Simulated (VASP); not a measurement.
Write the native input for VASP 6.6.1 that does the following.

* Task: single point
* Functional: PBEsol
* Potentials or basis: VASP PAW PBE potentials, release 64 (B, P)
* Cutoff: 520 eV
* k mesh: 12 × 12 × 6
* Occupations: gaussian, width 0.05 eV
* Spin: no spin polarisation
* Dipole correction: no
* Further INCAR settings: ALGO = Fast; EDIFF = 1e-07; NBANDS = 16

The structure of BP lies in POSCAR:

```
BP
1.0
    3.2902097129      0.0000000000      0.0000000000
   -1.6451048565      2.8494051951      0.0000000000
    0.0000000000      0.0000000000      4.9057049276
B P
2 2
Direct
    0.6347889644      0.3333333333      0.5004724161
    0.3652110356      0.6666666667      0.0004724161
    0.7003256154      0.3333333333      0.8745275839
    0.2996743846      0.6666666667      0.3745275839
```

The cell comes from a database or a generator and needn't be the stable form of this composition.

The cell isn't the ideal one: mode 4 frozen in at -0.107 Å, strain +e along z and -e/2 along x and y -0.0700.

The input as run:

INCAR

```
ALGO = Fast ; EDIFF = 1E-7
ENCUT = 520 ; GGA = PS
ISIF = 2 ; ISMEAR = 0
LASPH = True ; LCHARG = False
LREAL = False ; LWAVE = False
NBANDS = 16 ; NELM = 100
PREC = Accurate ; SIGMA = 0.05
```

KPOINTS

```
k-points
0
Gamma
  12 12 6
```

Potentials or basis: VASP PAW PBE potentials, release 64 (B, P).

Launch:

```sh
$ cat potpaw_PBE.64/B/POTCAR potpaw_PBE.64/P/POTCAR > POTCAR
$ mpirun -np 1 vasp_std > vasp.out
```

Results of the run:

The pressure is 3.4 GPa. The largest force is 1.290 eV/Å. The band gap on the k mesh is 0.25 eV, indirect (least direct gap 1.65 eV).

Caveat: the PAW data sets were made with another functional, which shifts forces and pressure a little.

Run time: 73 s on 1 thread of Intel(R) Xeon(R) 6975P-C (Granite Rapids), on a shared host, peak memory 0.29 GiB.
